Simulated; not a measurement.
Here is a calculation.

The input input.yaml:

```yaml
crystal:
  lattice:
    - [-1.941106, 1.941106, 3.33481]
    - [1.941106, -1.941106, 3.33481]
    - [1.941106, 1.941106, -3.33481]
  atoms:
    - { symbol: La, position: [0.0, 0.0, 0.0] }
    - { symbol: F, position: [0.25, 0.75, 0.5] }
    - { symbol: F, position: [0.5, 0.5, 0.0] }
    - { symbol: F, position: [0.75, 0.25, 0.5] }
hamiltonian:
  xc: pbe
  pseudopotentials: { kind: paw }
kpoints:
  mp_grid: { grid: [10, 10, 10] }
scf:
  occupations: { method: fermi_dirac, width: 0.05 }
output:
  forces: true
  stress: true
  eigenvalues: true
```

Potentials or basis: built-in PAW.

Launch:

```console
$ dft run input.yaml --threads 2 --pin off --max-ram 5120MiB --backend cpu --events-out ev --progress --plain --runs-dir out
```

What does it give for the pressure?

0.4 GPa.

Estimate the band gap on the k mesh.

4.88 eV, direct.

Caveat: the pressure holds a Pulay correction of +0.7 GPa for the finite cutoff; spin-orbit coupling is left out, which moves the levels of the heavy elements. A k mesh can miss the band edges.

Cost: the PBE single point behind this (4 atoms in its input) took 5.4 s (wall time) on 2 threads of Intel Xeon at 2.5 GHz (Skylake/Cascade Lake), with a peak memory of 0.41 GiB. The host was shared, so the time is rough. The program was a development build.
